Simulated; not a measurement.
# NiO2 (R-3m): a series of runs

The runs below take NiO2 through band structure, with PBEsol, BLYP, LDA, revPBE.

Program: an electronic-structure code. These are calculated values, not measurements. Logs are shortened: lines on timing, memory, paths and dates and some standing lists are left out, and cuts for length are marked.

## Step 1: The crystal as given

Symmetry: R-3m, No. 166, trigonal system. The conventional cell has a = 2.804 Å, b = 2.804 Å, c = 20.923 Å, α = 90.00°, β = 90.00°, γ = 120.00°. Ni (site symmetry -3m) is surrounded by 6 O at 1.88 Å. Around O (site symmetry 3m) lie 3 Ni at 1.88 Å.

The cell comes from a database or a generator and needn't be the stable form of this composition.

## Step 2: Band structure, PBEsol, collinear spin, ferromagnetic start

input.yaml

```yaml
crystal:
  lattice:
    - [1.4021288975, 0.8095194964, 6.9742947559]
    - [-1.4021288975, 0.8095194964, 6.9742947559]
    - [0.0, -1.6190389928, 6.9742947559]
  atoms:
    - { symbol: Ni, position: [0.0, 0.0, 0.0], spin: 1.0 }
    - { symbol: O, position: [0.378789, 0.378789, 0.378789] }
    - { symbol: O, position: [0.621211, 0.621211, 0.621211] }
hamiltonian:
  xc: pbesol
  pseudopotentials: { kind: paw }
magnetization:
  spin_polarized: true
kpoints:
  mp_grid: { grid: [11, 11, 11] }
  band_path:
    path:
      - [[0.0, 0.0, 0.0], [0.5, 0.0, 0.0], [0.5, 0.175648454, -0.175648454]]
      - [[0.824351546, 0.5, 0.175648454], [0.5, 0.5, 0.5], [0.0, 0.0, 0.0], [0.337824227, 0.0, -0.337824227]]
      - [[0.662175773, 0.337824227, 0.0], [0.5, 0.5, 0.0], [0.662175773, 0.662175773, 0.175648454], [0.5, 0.5, 0.5]]
      - [[0.5, 0.0, 0.0], [0.824351546, 0.337824227, 0.337824227]]
    npoints: 14
scf:
  occupations: { method: fermi_dirac, width: 0.05 }
  n_extra_bands: 7
output:
  forces: true
  stress: true
  eigenvalues: true
  fatbands: true
  write_density: true
  write_potential: true
  elf: true
  volumetric_format: npy
```

Potentials or basis: built-in PAW.

On the command line:

```sh
dft run input.yaml --threads 2 --pin off --max-ram 5632MiB --backend cpu --events-out ev --progress --plain --runs-dir out
```

Standard output:

```text
Warning: RAYON_NUM_THREADS=2 ignored (pool sized by the plan → 2); use --threads N
basis.fft_grid_basis auto: the FFT boxes are laid along the combinations [[1, -1, 0], [0, 1, 0], [0, -1, 1]] of the cell's own vectors, 2.804, 7.160 and 2.804 Å long. The dense box has 20×48×20 points. Along the cell's own vectors, as sized, it would have 48×48×48, 5.76 times as many. Of the 12 symmetry operations that the crystal satisfies within crystal.symmetry.tolerance (time reversal apart; of a slab, those that keep its plane) the dense box along the cell's own vectors carries 12, and the one as laid loses 8 of those. basis.fft_grid_basis: typed keeps the cell's own vectors: state it where this run's energies or levels are differenced outside the engine with another run's, or held beside a run that keeps those vectors. Those combinations have planes normal to reciprocal vector 3, as the cell's own vectors have. Each planar average written beside output.write_density, output.write_potential has a row for each plane of the box: 20. The volumetric files lie along those combinations, not along the cell's own vectors: a cube or XSF file states them, and fields.json those of NumPy files.
scf.n_extra_bands = 7 over 15 filled bands (N_el = 30.0): the run solves 22 bands
Engine: dft, x86_64-unknown-linux-gnu
Pseudopotentials: kind: paw
Pseudopotential: Ni, paw, valence charge 18, recommended cutoff 420 eV (normal), Ni.paw
Pseudopotential: O, paw, valence charge 6, recommended cutoff 420 eV (normal), O.paw
Functional definition: PBEsol
  exchange = pbesol_x
  correlation = pbesol_c
Crystal: 3 atoms, lattice volume = 47.497 Å³
Basis set: ecut = 420 eV, 941 PW (Γ), FFT grids on a1−a2, a2, −a2+a3, exchange–correlation on 40×96×40 points (8 copies of the dense FFT grid, shifted against one another)
Bands: 22, of which v1, the nominal top of the filled ones, is band 15 counted from 1 (14 counted from 0)
Symmetry: 12 space group operations
Space group: R-3m (ITA 166), of the structure as read, at distance tolerance 3.6e-5 Å
Magnetic group: BNS 166.97 (UNI 1327), of the structure as read, at distance tolerance 3.6e-5 Å
k-points: 146 of 1331
Non-local potential: Ni, projectors of the file, l = 0: 3, l = 1: 2, l = 2: 3, l = 3: 1
Non-local potential: O, projectors of the file, l = 0: 2, l = 1: 2, l = 2: 1
PAW form: soft (Blöchl's): semilocal exchange-correlation on the pseudo side does not see the compensation charge
PAW frozen core: Ni, regenerated for the run's functional, and the local potential with it (the file was generated under x = pbe(κ = 0.804, μ = 0.2195149727645171), c = pbe(β = 0.06672455060314922))
PAW frozen core: O, regenerated for the run's functional, and the local potential with it (the file was generated under x = pbe(κ = 0.804, μ = 0.2195149727645171), c = pbe(β = 0.06672455060314922))
PAW one-centre angular grid: Ni, 590 points (default); XC on 64 Gauss nodes
PAW one-centre angular grid: O, 110 points (default); XC on 64 Gauss nodes
Initial density: superposition of atomic densities (chi_scale 0.1, normalization cell, long waves kept (reshape's long-wave potential 0.55 eV rms))
Starting moments: Σ|m| = 1 μB on 1 of 3 sites
Initial wavefunctions: pseudopotential atomic-orbital guess
Functional: x = pbesol(κ = 0.804, μ = 0.12345679012345678), c = pbesol(β = 0.046)
SCF iter   1: F=—  HF=-6923.100570 eV  |F-HF|=—  |Δ(HF+E_count)|=         —  Δρ=1.33e-1 (↑4.33e-2 ↓1.33e-1)  dr2=8.64e0  dr2_m=1.82e0  M=0.000 μB ∫|m|=0.104 μB  β_m=0.30  ethr=3.10e-3  ⟨swp⟩=6.3  Hψ=31741  notcnv=0  defer=14
[... 18 lines left out ...]
NSCF: frozen V_eff on 130 k-points
SCF converged after 13 iterations
Magnetization: -0.0000 μB (15.0000 up, 15.0000 down)
Absolute magnetization: 0.0000 μB (∫|ρ↑−ρ↓|, with the PAW one-centre terms)
Spin contamination: 0.0000 ħ² per cell (⟨S²⟩ above its minimum at these occupations)
Per-site moments (μB) at R_I (Å): [(4.4194372710175133e-7, 0.7745569663953489), (-2.854595632381752e-7, 0.7745569663953489), (-2.8545956318982767e-7, 0.7745569663953493)]
Free energy (F): -6923.819236 eV
Harris-Foulkes:  -6923.819236 eV  (|F-HF|=7.28e-12)
Internal energy: -6923.819235 eV  (E = F + TS)
E sigma→0 (E₀):  -6923.819235 eV
Entropy (-TS):   -0.000001 eV (-0.000 meV/atom)
Fermi energy:    2.525331 eV
--- Per-component energies (eV) ---
  E_band       = -658.513773
  E_kinetic    = 622.048626
  E_local      = -9967.154959  (includes V_loc(G=0)·N_el)
  E_nonlocal   = 723.515552
  E_hartree    = 4415.262500
  E_xc         = -228.376763
  E_vxc        = -293.862861  (∫ρ·V_xc dr)
  E_paw        = -1887.718666  (= ΣΔE_a)
  E_vpaw       = -573.590074  (= ΣTr[D̂ρ^β])
  E_aug_tail   = 0.004729  (compensation charges beyond the density's cutoff)
  E_ewald      = -601.668119
  E_core_change = 0.267865  (= ΣΔE_core)
  E_smearing   = -0.000001  (= −TS)
  E_closure    = -0.000000  (closes the sum)
  Σ components = -6923.819236   (vs F -6923.819236, Δ=0.00e0)
--- Forces (eV/Å), atoms counted from 1 ---
  atom   1  Ni    -0.00000000     0.00000000    -0.00000000
  atom   2  O      0.00000000    -0.00000000    -0.50180601
  atom   3  O      0.00000000     0.00000000     0.50180601
  max |Σ_I F_I| component: 1.11e-16 eV/Å
--- Stress (GPa, compression-positive) ---
       -4.095005       0.000000       0.000000
        0.000000      -4.095005      -0.000000
        0.000000      -0.000000      -3.238548
  P = ⅓ Tr σ = -3.8095 GPa (-38.095 kbar)
--- Band table (eV; the first three rows and the last of 292) ---
  k-point 0 ↑: bands = ["-101.8289", "-62.4042", "-62.4042", "-62.1397", "-17.4309", "-15.1246", "-3.4266", "-3.4266", "-3.3976", "-0.0404", "-0.0404", "0.6577", "0.9582", "0.9582", "1.7846", "4.2518", "4.2518", "8.8842", "12.1946", "12.3658", "15.4783", "21.5817"]
  k-point 1 ↑: bands = ["-101.8285", "-62.4082", "-62.4052", "-62.1391", "-17.3227", "-15.1271", "-3.4960", "-3.3602", "-3.2851", "-0.4016", "-0.2715", "0.7687", "0.8786", "1.1235", "1.8608", "3.9769", "4.1885", "9.1785", "12.4295", "12.7001", "15.7379", "20.7538"]
  k-point 2 ↑: bands = ["-101.8275", "-62.4189", "-62.4078", "-62.1376", "-17.0173", "-15.1387", "-3.6255", "-3.1820", "-2.9822", "-1.3104", "-0.6590", "0.6402", "1.1999", "1.2907", "1.8381", "3.3979", "4.0694", "9.9414", "13.0374", "13.5172", "16.4804", "19.1553"]
  k-point 145 ↓: bands = ["-101.8285", "-62.4082", "-62.4052", "-62.1391", "-17.3224", "-15.1277", "-3.4970", "-3.3601", "-3.2729", "-0.4017", "-0.2715", "0.7509", "0.8504", "1.1233", "1.8780", "3.9747", "4.1885", "9.8943", "10.6976", "13.5879", "16.0696", "20.7616"]
```

It took 43 s on 2 threads of Intel Xeon at 2.50GHz (Skylake/Cascade Lake), shared host; peak memory 0.53 GiB.

What came out:

```yaml
Free_energy: -6923.8192 eV
Pressure: -3.8 GPa
Largest_force: 0.502 eV/Å
Band_gap_on_the_k_mesh: 1.25 eV, indirect (least direct gap 1.52 eV)
Band_gap_along_the_path: 1.25 eV, indirect (least direct gap 1.45 eV)
Net_moment: 0.00 μB per cell
Absolute_moment: 0.00 μB per cell
```

Forces in eV/Å, atoms in the order of the input:
```
Ni   0.000  0.000  0.000
O    0.000  0.000 -0.502
O    0.000  0.000  0.502
```

Stress tensor (GPa, compression positive):
```
-4.10  0.00  0.00
 0.00 -4.10  0.00
 0.00  0.00 -3.24
```

Levels at the corners of the path, in eV from the valence-band top:
Spin up:
```csv
point,band 12,band 13,band 14,band 15,band 16,band 17,band 18,band 19
Γ,-1.24,-0.94,-0.94,-0.11,2.36,2.36,6.99,10.30
L,-1.71,-1.54,-1.48,-0.88,1.73,2.25,12.02,12.65
B1,-2.69,-1.60,-0.64,-0.56,1.60,1.61,14.09,14.38
B,-2.69,-1.60,-0.64,-0.56,1.60,1.61,14.09,14.38
Z,-1.29,-0.94,-0.94,-0.09,2.36,2.36,7.82,8.42
Γ,-1.24,-0.94,-0.94,-0.11,2.36,2.36,6.99,10.30
X,-2.70,-1.61,-0.62,-0.58,1.60,1.61,14.20,14.35
Q,-2.70,-1.61,-0.62,-0.58,1.60,1.61,14.20,14.35
F,-1.71,-1.54,-1.48,-0.88,1.72,2.25,12.27,12.79
P1,-1.72,-1.53,-1.47,-0.87,1.72,2.25,12.05,12.89
Z,-1.29,-0.94,-0.94,-0.09,2.36,2.36,7.82,8.42
L,-1.71,-1.54,-1.48,-0.88,1.73,2.25,12.02,12.65
P,-1.72,-1.53,-1.47,-0.87,1.72,2.25,12.05,12.89
```
Spin down:
```csv
point,band 12,band 13,band 14,band 15,band 16,band 17,band 18,band 19
Γ,-1.24,-0.94,-0.94,-0.11,2.36,2.36,6.99,10.30
L,-1.71,-1.54,-1.48,-0.88,1.73,2.25,12.02,12.65
B1,-2.69,-1.60,-0.64,-0.56,1.60,1.61,14.09,14.38
B,-2.69,-1.60,-0.64,-0.56,1.60,1.61,14.09,14.38
Z,-1.29,-0.94,-0.94,-0.09,2.36,2.36,7.82,8.42
Γ,-1.24,-0.94,-0.94,-0.11,2.36,2.36,6.99,10.30
X,-2.70,-1.61,-0.62,-0.58,1.60,1.61,14.20,14.35
Q,-2.70,-1.61,-0.62,-0.58,1.60,1.61,14.20,14.35
F,-1.71,-1.54,-1.48,-0.88,1.72,2.25,12.27,12.79
P1,-1.72,-1.53,-1.47,-0.87,1.72,2.25,12.05,12.89
Z,-1.29,-0.94,-0.94,-0.09,2.36,2.36,7.82,8.42
L,-1.71,-1.54,-1.48,-0.88,1.73,2.25,12.02,12.65
P,-1.72,-1.53,-1.47,-0.87,1.72,2.25,12.05,12.89
```

Caveat: the pressure holds a Pulay correction of +0.6 GPa for the finite cutoff; the PAW data sets come from PBE, with cores solved anew for the run's functional, which leaves a small shift of forces and pressure; the starting moments weren't kept. PBEsol gaps usually lie below the measured ones, often by a third to a half.

## Step 3: Band structure, BLYP, collinear spin, ferromagnetic start

Edit input.yaml of step 2 so:

```diff
@@ -10,3 +10,3 @@
 hamiltonian:
-  xc: pbesol
+  xc: blyp
   pseudopotentials: { kind: paw }
@@ -31,5 +31 @@
   fatbands: true
-  write_density: true
-  write_potential: true
-  elf: true
-  volumetric_format: npy
```

Potentials or basis: built-in PAW.

On the command line:

```sh
dft run input.yaml --threads 2 --pin off --max-ram 5632MiB --backend cpu --events-out ev --progress --plain --runs-dir out
```

Standard output:

```text
Warning: RAYON_NUM_THREADS=2 ignored (pool sized by the plan → 2); use --threads N
basis.fft_grid_basis auto: the FFT boxes are laid along the combinations [[1, 0, -1], [0, 1, -1], [0, 0, 1]] of the cell's own vectors, 2.804, 2.804 and 7.160 Å long. The dense box has 20×20×48 points. Along the cell's own vectors, as sized, it would have 48×48×48, 5.76 times as many. Of the 12 symmetry operations that the crystal satisfies within crystal.symmetry.tolerance (time reversal apart; of a slab, those that keep its plane) the dense box along the cell's own vectors carries 12, and the one as laid loses 8 of those. basis.fft_grid_basis: typed keeps the cell's own vectors: state it where this run's energies or levels are differenced outside the engine with another run's, or held beside a run that keeps those vectors.
scf.n_extra_bands = 7 over 15 filled bands (N_el = 30.0): the run solves 22 bands
Engine: dft, x86_64-unknown-linux-gnu
Pseudopotentials: kind: paw
Pseudopotential: Ni, paw, valence charge 18, recommended cutoff 420 eV (normal), Ni.paw
Pseudopotential: O, paw, valence charge 6, recommended cutoff 420 eV (normal), O.paw
Functional definition: BLYP
  parameter beta = 0.0042
  parameter a = 0.04918
  parameter b = 0.132
  parameter c = 0.2533
  parameter d = 0.349
  exchange = b88_x(beta = beta)
  correlation = lyp_c(a = a, b = b, c = c, d = d)
Crystal: 3 atoms, lattice volume = 47.497 Å³
Basis set: ecut = 420 eV, 941 PW (Γ), FFT grids on a1−a3, a2−a3, a3, exchange–correlation on 40×40×96 points (8 copies of the dense FFT grid, shifted against one another)
Bands: 22, of which v1, the nominal top of the filled ones, is band 15 counted from 1 (14 counted from 0)
Symmetry: 12 space group operations
Space group: R-3m (ITA 166), of the structure as read, at distance tolerance 3.6e-5 Å
[... 45 lines left out ...]
  E_local      = -9965.462160  (includes V_loc(G=0)·N_el)
  E_nonlocal   = 719.095345
  E_hartree    = 4418.447740
  E_xc         = -228.007247
  E_vxc        = -291.248986  (∫ρ·V_xc dr)
  E_paw        = -1950.642738  (= ΣΔE_a)
  E_vpaw       = -575.209234  (= ΣTr[D̂ρ^β])
  E_aug_tail   = 0.004819  (compensation charges beyond the density's cutoff)
  E_ewald      = -601.668119
  E_core_change = 0.009346  (= ΣΔE_core)
  E_smearing   = -0.000000  (= −TS)
  E_closure    = -0.000000  (closes the sum)
  Σ components = -6984.345971   (vs F -6984.345971, Δ=0.00e0)
--- Forces (eV/Å), atoms counted from 1 ---
  atom   1  Ni     0.00000000     0.00000000     0.00000000
  atom   2  O      0.00000000    -0.00000000     0.27933087
  atom   3  O      0.00000000     0.00000000    -0.27933087
  max |Σ_I F_I| component: 1.81e-31 eV/Å
--- Stress (GPa, compression-positive) ---
        6.012954       0.000000       0.000000
        0.000000       6.012954       0.000000
        0.000000       0.000000       1.838650
  P = ⅓ Tr σ = 4.6215 GPa (46.215 kbar)
--- Band table (eV; the first three rows and the last of 292) ---
  k-point 0 ↑: bands = ["-101.8005", "-62.3258", "-62.3258", "-62.0593", "-17.0811", "-14.8528", "-3.0821", "-3.0821", "-3.0721", "0.0889", "0.0889", "0.9169", "1.2372", "1.2372", "1.9266", "4.5199", "4.5199", "9.1966", "12.5683", "12.8640", "15.7944", "22.0118"]
  k-point 1 ↑: bands = ["-101.8001", "-62.3297", "-62.3268", "-62.0587", "-16.9755", "-14.8558", "-3.1484", "-3.0148", "-2.9597", "-0.2108", "-0.1093", "1.0194", "1.1120", "1.3648", "2.0055", "4.2554", "4.4619", "9.4844", "12.7856", "13.1789", "16.0793", "21.2915"]
  k-point 2 ↑: bands = ["-101.7992", "-62.3400", "-62.3293", "-62.0572", "-16.6780", "-14.8685", "-3.2704", "-2.8342", "-2.6538", "-1.0375", "-0.4619", "0.8337", "1.4386", "1.4872", "1.9794", "3.6898", "4.3532", "10.2351", "13.3458", "13.9686", "16.8776", "19.7166"]
  k-point 145 ↓: bands = ["-101.8001", "-62.3297", "-62.3268", "-62.0587", "-16.9752", "-14.8564", "-3.1495", "-3.0148", "-2.9474", "-0.2108", "-0.1093", "1.0082", "1.0759", "1.3647", "2.0239", "4.2531", "4.4620", "10.1830", "11.0499", "14.2437", "16.1851", "21.3227"]
```

It took 34 s on 2 threads of Intel Xeon at 2.50GHz (Skylake/Cascade Lake), shared host; peak memory 0.53 GiB.

What came out:

```yaml
Free_energy: -6984.3460 eV
Pressure: 4.6 GPa
Largest_force: 0.279 eV/Å
Band_gap_on_the_k_mesh: 1.39 eV, indirect (least direct gap 1.65 eV)
Band_gap_along_the_path: 1.38 eV, indirect (least direct gap 1.59 eV)
Net_moment: 0.00 μB per cell
Absolute_moment: 0.00 μB per cell
```

Forces in eV/Å, atoms in the order of the input:
```
Ni   0.000  0.000  0.000
O    0.000  0.000  0.279
O    0.000  0.000 -0.279
```

Stress tensor (GPa, compression positive):
```
6.01 0.00 0.00
0.00 6.01 0.00
0.00 0.00 1.84
```

Levels at the corners of the path, in eV from the valence-band top:
Spin up:
```csv
point,band 12,band 13,band 14,band 15,band 16,band 17,band 18,band 19
Γ,-1.12,-0.80,-0.80,-0.11,2.48,2.48,7.16,10.53
L,-1.60,-1.55,-1.47,-0.89,1.84,2.38,12.32,12.82
B1,-2.50,-1.64,-0.66,-0.58,1.74,1.75,14.24,14.56
B,-2.50,-1.64,-0.66,-0.58,1.74,1.75,14.24,14.56
Z,-1.18,-0.80,-0.80,-0.09,2.48,2.48,7.96,8.64
Γ,-1.12,-0.80,-0.80,-0.11,2.48,2.48,7.16,10.53
X,-2.51,-1.64,-0.63,-0.60,1.74,1.75,14.36,14.53
Q,-2.51,-1.64,-0.63,-0.60,1.74,1.75,14.36,14.53
F,-1.60,-1.55,-1.47,-0.89,1.83,2.38,12.57,12.96
P1,-1.59,-1.57,-1.45,-0.88,1.83,2.38,12.30,13.19
Z,-1.18,-0.80,-0.80,-0.09,2.48,2.48,7.96,8.64
L,-1.60,-1.55,-1.47,-0.89,1.84,2.38,12.32,12.82
P,-1.59,-1.57,-1.45,-0.88,1.83,2.38,12.30,13.19
```
Spin down:
```
point  band 12  band 13  band 14  band 15  band 16  band 17  band 18  band 19
    Γ    -1.12    -0.80    -0.80    -0.11     2.48     2.48     7.16    10.53
    L    -1.60    -1.55    -1.47    -0.89     1.84     2.38    12.32    12.82
   B1    -2.50    -1.64    -0.66    -0.58     1.74     1.75    14.24    14.56
    B    -2.50    -1.64    -0.66    -0.58     1.74     1.75    14.24    14.56
    Z    -1.18    -0.80    -0.80    -0.09     2.48     2.48     7.96     8.64
    Γ    -1.12    -0.80    -0.80    -0.11     2.48     2.48     7.16    10.53
    X    -2.51    -1.64    -0.63    -0.60     1.74     1.75    14.36    14.53
    Q    -2.51    -1.64    -0.63    -0.60     1.74     1.75    14.36    14.53
    F    -1.60    -1.55    -1.47    -0.89     1.83     2.38    12.57    12.96
   P1    -1.59    -1.57    -1.45    -0.88     1.83     2.38    12.30    13.19
    Z    -1.18    -0.80    -0.80    -0.09     2.48     2.48     7.96     8.64
    L    -1.60    -1.55    -1.47    -0.89     1.84     2.38    12.32    12.82
    P    -1.59    -1.57    -1.45    -0.88     1.83     2.38    12.30    13.19
```

Caveat: the pressure holds a Pulay correction of +0.7 GPa for the finite cutoff; the PAW data sets come from PBE, with cores solved anew for the run's functional, which leaves a small shift of forces and pressure; the starting moments weren't kept.

[end of part 1 of 2]
